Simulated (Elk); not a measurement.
**RbAu: Kohn–Sham core eigenvalues**

```
Rb Au
1.0
     4.10459    0.00000    0.00000
     0.00000    4.10459    0.00000
     0.00000    0.00000    4.10459
Rb Au
1 1
Direct
  0.50000 0.50000 0.50000
  0.00000 0.00000 0.00000
```

Atoms are numbered in the order listed.

The cell is the one relaxed in the Materials Project (mp-30373), not relaxed further here; entries there can be hypothetical.

Computed with Elk 11.2.3 with local patches, DFT, PBE, all-electron APW+lo, Dirac cores, scalar-relativistic bands.

The runs use a Γ-centred 7×7×7 k mesh, Fermi–Dirac smearing of 0.0136 eV, R·Kmax = 8 on the mean sphere radius, lmax = 10, no spin polarisation; local orbitals for empty d or f shells were added to the species files; no run of a second program bears this one out, and levels, gaps and moments can depend on Elk's basis and start.

Levels are Kohn–Sham eigenvalues in eV below the valence-band top. Cores are solved by the Dirac equation on point nuclei, without Breit or QED terms; the bands are scalar-relativistic. These are initial-state values: measured binding energies are usually larger (except deep s levels of the heaviest atoms), while splittings and shifts carry over better.

Rb1 (sphere radius 2.60 bohr, 35.41 e inside): 1s 15023.2, 2s 2002.3, 2p1/2 1815.53, 2p3/2 1754.74, 3s 292.94, 3p1/2 226.05, 3p3/2 216.92, 3d3/2 99.91, 3d5/2 98.36
Au2 (sphere radius 2.80 bohr, 78.11 e inside): 1s 80654.2, 2s 14216.3, 2p1/2 13630.2, 2p3/2 11794.3, 3s 3352.4, 3p1/2 3089.4, 3p3/2 2684.2, 3d3/2 2248.6, 3d5/2 2161.5, 4s 724.67, 4p1/2 612.56, 4p3/2 515.39, 4d3/2 332.24, 4d5/2 314.14, 5s 104.06

(1) What are the spin–orbit splittings of the core shells of Rb1?

Results:

(1) 2p 60.8 eV, 3p 9.1 eV, 3d 1.5 eV.

Time and hardware: the Elk run behind this (2 atoms in its input) took 1.7 min (wall time) on one thread of Arm Neoverse N1. The command was `OMP_NUM_THREADS=1 elk`. The host was shared with other jobs.
